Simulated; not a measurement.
**Two inputs for Nb2O5**

This input was run with an electronic-structure code:

```yaml
crystal:
  lattice:
    - [6.365, -2.44, 0.0]
    - [6.365, 2.44, 0.0]
    - [-1.44372, 0.0, 5.36929]
  atoms:
    - { symbol: Nb, position: [0.378, 0.902, 0.749] }
    - { symbol: Nb, position: [0.098, 0.622, 0.751] }
    - { symbol: Nb, position: [0.622, 0.098, 0.251] }
    - { symbol: Nb, position: [0.902, 0.378, 0.249] }
    - { symbol: O, position: [0.443, 0.335, 0.531] }
    - { symbol: O, position: [0.665, 0.557, 0.969] }
    - { symbol: O, position: [0.557, 0.665, 0.469] }
    - { symbol: O, position: [0.335, 0.443, 0.031] }
    - { symbol: O, position: [0.721, 0.869, 0.875] }
    - { symbol: O, position: [0.131, 0.279, 0.625] }
    - { symbol: O, position: [0.279, 0.131, 0.125] }
    - { symbol: O, position: [0.869, 0.721, 0.375] }
    - { symbol: O, position: [0.099, 0.901, 0.75] }
    - { symbol: O, position: [0.901, 0.099, 0.25] }
kpoints:
  mp_grid: { grid: [2, 2, 2] }
scf:
  occupations: { method: fermi_dirac, width: 0.02 }
  mixing: { algorithm: broyden, beta: 0.9 }
hamiltonian:
  xc: pbe
  pseudopotentials: { kind: paw }
output:
  forces: true
  stress: true
  populations: true
  efg:
    quadrupole_moments_barn: { Nb: -0.32, O: -0.02558 }
    contact_densities: true
```

```sh
dft run input.yaml --threads 4 --pin off --max-ram 8192MiB --backend cpu --events-out ev --progress --plain --runs-dir out
```

It converged. Of its output the block on the nuclei alone is shown, without the SCF iterations, energies, forces and stress (one atom of each set):

```
--- PAW observables at the nuclei: V_zz in 10²¹ V/m², potentials from the cell's mean, atoms counted from 1 ---
  atom   1  Nb V_zz =    +6.662313   η = 0.5000   by run symmetry: allowed   C_q = -51.5501 MHz
            electrostatic potential = -6134.139901 V   contact ρ = 540933.125470 e/Å³
  atom   5  O  V_zz =    +1.195670   η = 0.7480   by run symmetry: allowed   C_q = -0.7395 MHz
            electrostatic potential = -625.331635 V   contact ρ = 2158.594674 e/Å³
  atom   9  O  V_zz =    -3.490120   η = 0.2379   by run symmetry: allowed   C_q = +2.1587 MHz
            electrostatic potential = -625.152877 V   contact ρ = 2157.113299 e/Å³
  atom  13  O  V_zz =    -2.024007   η = 0.8990   by run symmetry: allowed   C_q = +1.2519 MHz
            electrostatic potential = -625.111836 V   contact ρ = 2158.229400 e/Å³
```

Problem. Can these gradients be trusted, and how do they compare with a run on standard settings?

Solution. Not as converged values. Against the standard input the change is `scf.mixing.algorithm`: not typed → broyden; `scf.mixing.beta`: not typed → 0.9; `kpoints.mp_grid.grid`: [5, 5, 5] → [2, 2, 2]. A site carries the number of its first atom; V_zz in 10²¹ V/m².

| site | atom | V_zz standard | η standard | V_zz here | η here |
| --- | --- | --- | --- | --- | --- |
| Nb | 1 | 6.60 | 0.50 | 6.66 | 0.50 |
| O5 | 5 | 1.07 | 0.88 | 1.20 | 0.75 |
| O9 | 9 | -3.38 | 0.25 | -3.49 | 0.24 |
| O13 | 13 | -2.04 | 0.90 | -2.02 | 0.90 |

The largest change of V_zz is on O5, from 1.07 to 1.20. In per cent, |V_zz| changes by +1 on Nb, -1 to +12 on O (all sites that start above 0.5). SCF iterations: 9 and 8. In the changed run the k-mesh is coarser than the standard one, so its values aren't converged ones.

On the reference run: At this cell the PBE pressure is 6 GPa, so with PBE the cell would grow if it were relaxed. The largest force is 0.4 eV/Å, so the atoms aren't at the calculated equilibrium and relaxing them would move these values. Without spin–orbit coupling (the program notes it for Nb) the gradients can shift by some per cent, and by up to a factor of two, as the program warns.

Time and hardware: of two timed runs behind this (inputs of 14 atoms), the shorter took 1.8 s of wall time and the longer 6.6 s, on 4 threads of Intel Xeon Platinum 8488C (Sapphire Rapids). The hosts were shared with other jobs. The program was a development build.
